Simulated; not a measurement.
CdCl2, DFT, PBEsol, all-electron LAPW, scalar-relativistic, run on 1 thread of Arm Neoverse V1 on a shared host.

The cell comes from COD entry 1011332, which wasn't checked; take it as a given geometry. It is an old determination, and later ones may differ. The listed cell was then made from it by scaling, straining or moving an atom.

Command: `dft run input.yaml --threads 1 --pin off --max-ram 4096MiB --backend cpu --events-out ev --progress --plain --runs-dir out`

```yaml
crystal:
  lattice:
    - [1.8881933177, 1.0901489203, 5.8192110649]
    - [-1.8881933177, 1.0901489203, 5.8192110649]
    - [0.0, -2.1802978405, 5.8192110649]
  atoms:
    - { symbol: Cd, position: [0.0, 0.0, 0.0] }
    - { symbol: Cl, position: [0.75, 0.75, 0.75] }
    - { symbol: Cl, position: [0.25, 0.25, 0.25] }
kpoints:
  mp_grid: { grid: [8, 8, 8] }
  band_path:
    path:
      - [0.0, 0.0, 0.0]
      - [0.5, 0.5, 0.5]
      - [0.8099367641, 0.1900632359, 0.5]
      - [0.5, -0.1900632359, 0.1900632359]
      - [0.5, 0.0, 0.0]
      - [0.0, 0.0, 0.0]
      - [0.345031618, -0.345031618, 0.0]
      - [0.654968382, 0.0, 0.345031618]
      - [0.5, 0.0, 0.5]
    npoints: 5
scf:
  occupations: { method: fermi_dirac, width: 0.02 }
hamiltonian:
  xc: pbesol
  pseudopotentials: { kind: all_electron, lapw: { basis_error: 0.001 } }
output:
  forces: true
  stress: true
  eigenvalues: true
```

(1) How large is the problem that the program sets up?

(2) About how long does it take, and how much memory does it use?

Results:

(1) 65 irreducible k-points, 585 plane waves at Γ, 30 bands.

(2) 41 s of wall time for 9 SCF iterations, with a peak of 0.46 GiB. Times on shared machines scatter by tens of per cent.
